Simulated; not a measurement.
Runs of the program on InGaAs2. It takes space group R3m (No. 160, trigonal). The conventional cell has a = 4.229 Å, b = 4.229 Å, c = 20.702 Å, α = 90.00°, β = 90.00°, γ = 120.00°. In (site symmetry 3m) is surrounded by 4 As at 2.62 to 2.68 Å. As (site symmetry 3m) has 3 Ga at 2.56 Å and 1 In at 2.68 Å as nearest neighbours. As (site symmetry 3m) is surrounded by 1 Ga at 2.48 Å and 3 In at 2.62 Å. Ga (site symmetry 3m) has 4 As at 2.48 to 2.56 Å as nearest neighbours. The cell comes from a database or a generator and needn't be the stable form of this composition.

```tsv
task	level	spin	k mesh	cutoff (eV)	points for each segment of the path	atoms under strain	gap on the mesh (eV)	pressure (GPa)	largest force (eV/Å)
band structure	PBEsol	SOC, no magnetisation	7 × 7 × 7	420	14	-	none	-2.7	0.03
phonons	PBEsol	off	6 × 6 × 6	420	-	-	none	-	-
density of states	PBEsol	off	6 × 6 × 6	420	-	-	none	-2.6	(a)
elastic constants	PBEsol	off	6 × 6 × 6	420	-	relaxed	none	-2.7	-
```

Alike in all rows: potentials or basis built-in PAW; cell as given; smearing fermi-dirac 0.05 eV.

Estimate the missing entries.

(a) 0.04.

Caveats: the PAW data sets come from PBE, with cores solved anew for the run's functional, which leaves a small shift of forces and pressure; elastic constants of metals need much finer meshes, so these are rough (some runs).

A k mesh can miss the band edges, and rows without SOC leave out spin-orbit coupling on As, Ga, In.

A gap of «none» marks a metal or a gap under the smearing width.

Timing: 4 timed runs behind this took 22 s to 11 min of wall time each, on 2 threads of Intel Xeon at 2.5 GHz (Skylake/Cascade Lake). For example: PBEsol band structure with spin-orbit coupling (4 atoms), 2.8 min; PBEsol phonon run, 7.3 min; PBEsol elastic-constant run (4 atoms), 11 min. This isn't a like-for-like benchmark. The hosts were shared, so the times are rough. The program was a development build.
